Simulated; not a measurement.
Tetragonal deformation path in TlSe

Method: DFT PBE+D3(BJ), scalar-relativistic, plane waves, PAW. Settings: plane waves to 420 eV, k-mesh 14×14×14 (Γ-centred), Gaussian smearing 0.15 eV. Spin–orbit coupling is left out, which can shift energies with elements as heavy as these. No spin polarisation. Energies are free energies at this smearing, counted from the undisturbed cell; pressure is positive in compression.

Zero of the scan (as given, not relaxed at this level; it stands at -2.0 GPa, and it needn't be the usual structure):

```
Tl Se
1.0
     3.75265    0.00000    0.00000
     0.00000    3.75265    0.00000
     0.00000    0.00000    3.75265
Tl Se
1 1
Direct
  0.50000 0.50000 0.50000
  0.00000 0.00000 0.00000
```

At fixed volume and fractional coordinates, lengths along (0.000, 0.000, 1.000) are scaled against those across it; ρ is that ratio over its starting value. The cell is metallic on the mesh throughout.

Task: Over the sampled range (0.707 to 1.414), is the undisturbed cell the lowest point?

Result: No: the energy is lower at ρ = 0.850, -3.1 in ΔE (meV/atom).

The scan:

```tsv
ρ	ΔE (meV/atom)
0.707	-2.0
0.850	-3.1
1.000	0.0
1.200	37.7
1.414	54.0
```

Time and hardware: 5 of the runs behind this (PBE+D3(BJ) single point; inputs of 2 atoms) took 3.1 to 7.2 s of wall time each (median 6.9 s), on one thread (processor not recorded). The program was a development build.
